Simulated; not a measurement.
# MnPt: the effect of functional

The system is MnPt.

```
Pt Mn
1.0
     2.83000    0.00000    0.00000
     0.00000    2.83000    0.00000
     0.00000    0.00000    3.66000
Pt Mn
1 1
Direct
  0.50000 0.50000 0.50000
  0.00000 0.00000 0.00000
```

Alike in all runs:

```yaml
Program: an electronic-structure code
Task: band structure
Potentials_or_basis: all-electron LAPW, scalar-relativistic
Cutoff: 266 eV (chosen from the basis error)
Basis_error_allowed: 0.001 eV/atom
k_mesh: 9 × 9 × 7
Occupations: fermi-dirac, width 0.05 eV
Spin: collinear spin, ferromagnetic start
Starting_moments: "[0.0, 4.0] μB"
```

| functional | pressure (GPa) | moment (μB) |
| --- | --- | --- |
| PBE | 4.3 | 4.16 |
| LDA | -11.4 | 4.00 |
| PBEsol | ? | ? |

Question: What does the run with functional PBEsol give?

Answer: Pressure -4.1 GPa; moment 4.14 μB.

Timing: 3 timed runs behind this (inputs of 2 atoms) needed 42 to 43 s of wall time each, on 2 threads of Arm Neoverse V1. The hosts were shared with other jobs. The program was a development build.
